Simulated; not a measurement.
AlIn2N3: pressure coefficient of the gap from its deformation potential

All numbers below come from DFT PBE, scalar-relativistic, plane waves, PAW. Cutoff 420 eV, mesh 6×6×6 in the first runs.

The relaxed cell is Cmc2_1 with a = 10.291 Å, b = 5.923 Å, c = 5.500 Å. An equation of state gives B0 = 143.5 GPa at V0 = 13.969 Å³/atom, and gaps on the k mesh of 1.015 eV at 13.549 Å³/atom, 0.885 eV at 13.968 Å³/atom, 0.758 eV at 14.387 Å³/atom.

Problem. Predict dE_g/dP at zero pressure, and compare with cells relaxed under pressure.

Solution. A parabola in ln V through the three points has the slope a = dE_g/d ln V = -4.29 eV at V0. Since dP = −B d ln V, dE_g/dP = −a/B = 29.9 meV/GPa. Separate runs under pressure gave gaps (over the zone) of 0.853 eV at -1.02 GPa, 0.885 eV at 0.00 GPa, 0.914 eV at 1.02 GPa, a slope of 30.0 meV/GPa at zero. The two routes agree within 0.1 meV/GPa. Compression widens this gap. Pressure coefficients of semilocal functionals are as a rule better than their gaps.

The gap falls steadily as the cell expands, from 1.015 to 0.758 eV over the volumes sampled, and the positive pressure coefficient is the same trend seen through the bulk modulus. The likely origin is the usual one in the III-nitrides: the conduction-band minimum is an antibonding mix of cation s and N s states, which rises quickly as the bonds shorten, while the N 2p valence-band top shifts less. Repulsion between In 4d and N 2p states also grows on compression and pushes the valence edge up, which offsets part of the widening. PBE places the 4d shell too shallow and so probably exaggerates this coupling, an error that would affect the gap and, more weakly, its slope. The match between the two routes shows that the equation of state and the pressure runs are mutually consistent; since both rest on the same functional, it is no independent test of the coefficient against experiment. Whether a disordered alloy of the same composition would respond alike remains open.

Timing: 18 of the runs behind this (inputs of 12 atoms) took 35 s to 2.1 min of wall time each (median 76 s), on 2 threads of various AMD EPYC and Intel Xeon processors. For example: PBE cell relaxation, 35 s; PBE fixed-volume relaxation (7 runs), 55 to 84 s each. Launch command: `dft run input.yaml --threads 2 --pin off --max-ram 5120MiB --backend cpu --events-out ev --progress --plain --runs-dir out`. Each time covers all that its run computed. The hosts were shared, so the times are rough. The program was a development build.
